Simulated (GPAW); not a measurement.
The system is SrFeO3.

```
CELL_PARAMETERS angstrom
3.82881 0.00000 0.00000
0.00000 3.82881 0.00000
0.00000 0.00000 3.82881
ATOMIC_POSITIONS crystal
Sr 0.00000 0.00000 0.00000
Fe 0.50000 0.50000 0.50000
O 0.50000 0.50000 0.00000
O 0.50000 0.00000 0.50000
O 0.00000 0.50000 0.50000
```

The cell is a database's computed one.

Base run:

| Item | Value |
| --- | --- |
| Program | GPAW 26.7.0 |
| Functional | PBEsol |
| Potentials or basis | PAW data sets generated in the run's folder for this functional |
| Cutoff | 800 eV |
| Basis | pw |
| k mesh | 7 × 7 × 7 |
| Occupations | fermi-dirac, width 0.05 eV |
| Spin | collinear spin, ferromagnetic start |
| Starting moments | [0.0, 3.0, 0.0, 0.0, 0.0] μB |

Its results: band gap on the k mesh none (metal or under the smearing width); pressure -4.0 GPa.

Problem. The run is repeated on the same cell with these changes: k mesh from 7 × 7 × 7 to 5 × 5 × 5; spin from collinear spin, ferromagnetic start to no spin polarisation. What comes out?

Solution. Band gap on the k mesh none (metal or under the smearing width); pressure -9.1 GPa.

Several settings changed at once, so the effect can't be laid on one alone.

Caveats: semilocal functionals often make such compounds metallic where correlation or magnetic order opens a gap, which also shifts bond lengths; a cell with one magnetic atom can't hold antiferromagnetic order, which such compounds often take (some runs).

Run times: of two timed runs behind this (PBEsol single point; inputs of 5 atoms), the shorter took 20 s of wall time and the longer 72 s, on one thread of Arm Neoverse V2. The hosts were shared with other jobs, which can slow a run.
